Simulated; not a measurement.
Crystal: ScGe.

```
Ge Sc
1.0
     2.00485   -5.05084    0.00000
     2.00485    5.05084    0.00000
     0.00000    0.00000    3.77495
Ge Sc
2 2
Direct
  0.41049 0.58951 0.75000
  0.58951 0.41049 0.25000
  0.13699 0.86301 0.75000
  0.86301 0.13699 0.25000
```

The cell comes from a database or a generator and needn't be the stable form of this composition.

Below is the output of the program for this cell. Logs are shortened: lines on timing, memory, paths and dates and some standing lists are left out, and cuts for length are marked.

```text
Warning: RAYON_NUM_THREADS=2 ignored (pool sized by the plan → 2); use --threads N
Engine: dft, aarch64-unknown-linux-gnu
Pseudopotentials: kind: paw
Pseudopotential: Ge, paw, valence charge 14, recommended cutoff 420 eV (normal), Ge.paw
Pseudopotential: Sc, paw, valence charge 11, recommended cutoff 420 eV (normal), Sc.paw
Functional definition: SPW92
  exchange = slater_x
  correlation = pw_c
Crystal: 4 atoms, lattice volume = 76.451 Å³
Basis set: ecut = 420 eV, 1483 PW (Γ)
Bands: 30, of which v1, the nominal top of the filled ones, is band 25 counted from 1 (24 counted from 0)
Symmetry: 8 space group operations
Space group: Cmcm (ITA 63), of the structure as read, at distance tolerance 4.2e-5 Å
k-points: 27 of 125
Non-local potential: Ge, projectors of the file, l = 0: 2, l = 1: 2, l = 2: 3, l = 3: 1
Non-local potential: Sc, projectors of the file, l = 0: 3, l = 1: 2, l = 2: 3, l = 3: 1
PAW form: soft (Blöchl's): semilocal exchange-correlation on the pseudo side does not see the compensation charge
PAW frozen core: Ge, regenerated for the run's functional, and the local potential with it (the file was generated under x = pbe(κ = 0.804, μ = 0.2195149727645171), c = pbe(β = 0.06672455060314922))
PAW frozen core: Sc, regenerated for the run's functional, and the local potential with it (the file was generated under x = pbe(κ = 0.804, μ = 0.2195149727645171), c = pbe(β = 0.06672455060314922))
PAW one-centre angular grid: Ge, 590 points (default); XC on 64 Gauss nodes
PAW one-centre angular grid: Sc, 590 points (default); XC on 64 Gauss nodes
Initial density: superposition of atomic densities (neutral atoms: chi_scale 0, normalization atom), corrected by the library's trained network
Initial wavefunctions: pseudopotential atomic-orbital guess
Functional: x = slater, c = lda
[... 93 lines left out ...]
E sigma→0 (E₀):  -12613.197560 eV
Entropy (-TS):   -0.011949 eV (-2.987 meV/atom)
Fermi energy:    12.742169 eV
--- Per-component energies (eV) ---
  E_band       = -429.265339
  E_kinetic    = 758.607801
  E_local      = -5796.496527  (includes V_loc(G=0)·N_el)
  E_nonlocal   = 1016.754656
  E_hartree    = 2429.009588
  E_xc         = -363.944541
  E_vxc        = -396.835630  (∫ρ·V_xc dr)
  E_paw        = -5703.154701  (= ΣΔE_a)
  E_vpaw       = -869.315326  (= ΣTr[D̂ρ^β])
  E_aug_tail   = 0.000519  (compensation charges beyond the density's cutoff)
  E_ewald      = -4958.394877
  E_core_change = 4.426498  (= ΣΔE_core)
  E_smearing   = -0.011949  (= −TS)
  E_closure    = -0.000000  (closes the sum)
  Σ components = -12613.203534   (vs F -12613.203534, Δ=0.00e0)
--- Forces (eV/Å), atoms counted from 1 ---
  atom   1  Ge    -0.00000000     0.00231165    -0.00000000
  atom   2  Ge     0.00000000    -0.00231165     0.00000000
  atom   3  Sc    -0.00000000     0.00261626     0.00000000
  atom   4  Sc     0.00000000    -0.00261626    -0.00000000
  max |Σ_I F_I| component: 5.55e-17 eV/Å
--- Stress (GPa, compression-positive) ---
        4.994231       0.000000      -0.000000
        0.000000       4.995070       0.000000
       -0.000000       0.000000       5.005264
  P = ⅓ Tr σ = 4.9982 GPa (49.982 kbar)
--- Band table (eV; the first three rows and the last of 27) ---
  k-point 0: bands = ["-35.7833", "-35.7346", "-14.8913", "-14.7655", "-14.7376", "-14.7273", "-14.6174", "-14.6128", "-11.6428", "-11.5861", "-11.5047", "-11.4914", "-11.4728", "-11.4347", "-11.4303", "-11.4032", "-11.3850", "-11.3566", "0.9359", "5.6835", "9.4233", "10.9781", "11.5942", "11.8199", "13.0204", "13.4075", "13.9384", "14.8184", "15.0055", "15.2670"]
  k-point 1: bands = ["-35.7767", "-35.7373", "-14.8638", "-14.7649", "-14.7603", "-14.7340", "-14.6583", "-14.6402", "-11.6268", "-11.5664", "-11.4981", "-11.4910", "-11.4783", "-11.4405", "-11.4196", "-11.4074", "-11.3822", "-11.3650", "1.3951", "5.6812", "9.3626", "9.7306", "10.8527", "12.3821", "12.5414", "12.9354", "14.0243", "15.1140", "15.1801", "15.4065"]
  k-point 2: bands = ["-35.7613", "-35.7463", "-14.7986", "-14.7871", "-14.7603", "-14.7485", "-14.7368", "-14.7013", "-11.5830", "-11.5303", "-11.5201", "-11.4762", "-11.4730", "-11.4720", "-11.4098", "-11.4063", "-11.3779", "-11.3748", "2.7005", "4.5472", "8.9330", "10.0986", "10.8075", "11.2688", "11.2813", "12.0121", "15.4199", "15.6312", "15.7137", "15.8353"]
  k-point 26: bands = ["-35.7561", "-35.7513", "-14.8854", "-14.8629", "-14.7676", "-14.7383", "-14.6537", "-14.6335", "-11.5825", "-11.5312", "-11.5113", "-11.4822", "-11.4777", "-11.4684", "-11.4083", "-11.4036", "-11.3788", "-11.3755", "3.0868", "4.7758", "7.5301", "9.0062", "11.1892", "11.6862", "12.1965", "12.9027", "14.2445", "15.0664", "15.2134", "15.4814"]
--- Relaxed structure (6 steps of the walk, 6 accepted, 1 SCFs on fresh bases) ---
  F+E_penalty+E_count = -12613.20353398 eV   max|allowed force component| = 2.616e-3 eV/Å   (the final SCF, on the basis selected at the relaxed cell)
  cell:  # Å, volume = 68.9027 Å³
    - [1.9303194071805703, -4.870379457779746, 0.0]
    - [1.9303194071805703, 4.870379457779746, 0.0]
    - [0.0, 0.0, 3.6644957672118155]
  atoms:
    - { symbol: Ge, position: [0.4102675667832891, 0.5897324332167105, 0.7500000000000001] }
    - { symbol: Ge, position: [0.5897324332167105, 0.4102675667832891, 0.25] }
    - { symbol: Sc, position: [0.13661912841021945, 0.8633808715897804, 0.7500000000000001] }
    - { symbol: Sc, position: [0.8633808715897804, 0.13661912841021945, 0.25] }
```

Problem. Write the input and the command behind it.

Solution. Relaxation of cell and atoms with LDA, no spin polarisation. The files as run (others can give the same):

input.yaml
```yaml
crystal:
  lattice:
    - [2.0048454203, -5.0508365081, 0.0]
    - [2.0048454203, 5.0508365081, 0.0]
    - [0.0, 0.0, 3.77495441]
  atoms:
    - { symbol: Ge, position: [0.41049283, 0.58950717, 0.75] }
    - { symbol: Ge, position: [0.58950717, 0.41049283, 0.25] }
    - { symbol: Sc, position: [0.13699073, 0.86300927, 0.75] }
    - { symbol: Sc, position: [0.86300927, 0.13699073, 0.25] }
hamiltonian:
  xc: lda
  pseudopotentials: { kind: paw }
kpoints:
  mp_grid: { grid: [5, 5, 5] }
scf:
  occupations: { method: fermi_dirac, width: 0.05 }
output:
  forces: true
  stress: true
  eigenvalues: true
relax:
  f_tol: 0.01
  max_steps: 40
  cell: { stress_tol: 0.05, p_target: 5.0 }
```

Potentials or basis: built-in PAW.
Run with:
```bash
$ dft run input.yaml --threads 2 --pin off --max-ram 5632MiB --backend cpu --events-out ev --progress --plain --runs-dir out
```

Caveat: the plane-wave basis is chosen anew once the cell has moved, so the energies of steps on either side of that aren't comparable; the PAW data sets come from PBE, with cores solved anew for the run's functional, which leaves a small shift of forces and pressure.

The LDA cell relaxation behind this (4 atoms in its input) needed 15 s (wall time) on 2 threads of Arm Neoverse V1, with a peak memory of 0.4 GiB. The host was shared, and the program was a development build.
